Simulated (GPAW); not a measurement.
Runs of GPAW 26.7.0 on SnS2 (Berndtite-2T). Symmetry: P-3m1, No. 164, trigonal system. Conventional cell: a = 3.639 Å, b = 3.639 Å, c = 5.868 Å, α = 90.00°, β = 90.00°, γ = 120.00°. Around Sn (site symmetry -3m) lie 6 S at 2.56 Å. S (site symmetry 3m) is surrounded by 3 Sn at 2.56 Å. 

```csv
task,level,potentials or basis,spin,cell,k mesh,cutoff (eV),smearing,maxiter,band path,band points,spin axis theta (degrees),spin axis phi (degrees),mesh quality,gap on the mesh (eV),pressure (GPa),relaxed volume (Å³/atom),largest force (eV/Å)
band structure,r2SCAN,"GPAW PAW data sets (gpaw-data 1.2.1), pw","SOC, no magnetisation",as given,6 × 6 × 3,600,fermi-dirac 0.05 eV,150,"GMKGALHA,LM,KH",80,90,45,not flagged,1.75,2.0,-,(b)
relaxation of cell and atoms,RPBE+D3(BJ),"the program's PAW data sets (release 1.2.1) made for this functional, pw",off,relaxed,6 × 6 × 3,600,fermi-dirac 0.05 eV,150,-,-,-,-,not flagged,1.35,0.0,19.33,-
band structure,TASK,"GPAW PAW data sets (gpaw-data 1.2.1), pw","SOC, no magnetisation",as given,6 × 6 × 3,600,fermi-dirac 0.05 eV,150,"GMKGALHA,LM,KH",60,0,0,not flagged,2.19,7.5,-,0.19
relaxation of cell and atoms,BP86+D3,"PAW data sets generated in the run's folder for this functional, pw",off,relaxed,6 × 6 × 3,600,fermi-dirac 0.05 eV,150,-,-,-,-,not flagged,1.14,0.1,22.36,0.02
single point,HSE06,"GPAW PAW data sets (gpaw-data 1.2.1), pw",off,as given,3 × 3 × 2,450,fermi-dirac 0.05 eV,60,-,-,-,-,coarse,2.81,-,-,0.29
single point,AM05,"PAW data sets generated in the run's folder for this functional, pw",off,as given,7 × 7 × 4,500,fermi-dirac 0.05 eV,120,-,-,-,-,not flagged,1.42,0.9,-,0.03
relaxation of cell and atoms,AM05,"PAW data sets generated in the run's folder for this functional, pw",off,relaxed,6 × 6 × 3,600,fermi-dirac 0.05 eV,150,-,-,-,-,not flagged,1.60,0.0,(a),0.01
```

**Question.** Fill in the values left out.

**Answer.** (a) 31.86; (b) 0.04.

Caveats: some runs use coarse meshes; spin-orbit coupling is left out, which moves the levels of the heavy elements (some runs); an odd mesh through Γ misses points on the zone boundary, where band edges often lie (some runs); the PAW data sets were made with another functional, which shifts forces and pressure a little (some runs); the real-space grid changes only in steps as the cell moves (some runs); spin-orbit coupling was added after a scalar SCF, so levels and gaps hold it while energy, forces, pressure and moments don't (some runs); this program's spin-orbit splittings come out too wide for heavy elements (some runs); this functional lacks dispersion, which binds the layers, so the pressure and a relaxed spacing across them are unreliable (some runs).

A k mesh can miss the band edges, and rows without SOC leave out spin-orbit coupling on Sn.

Runs at the PBE level aren't shown here.

Wall-clock times with 3 atoms in the input: AM05 single point, 21 s; RPBE+D3(BJ) cell relaxation, 97 s; BP86+D3 cell relaxation, 2.5 min; r2SCAN band structure, 3.1 min; TASK band structure, 3.2 min; AM05 cell relaxation, 4.4 min; HSE06 single point, 16 min. They ran on one thread of various AMD EPYC and Arm Neoverse processors. Each time covers all that its run computed. The hosts were shared with other jobs.
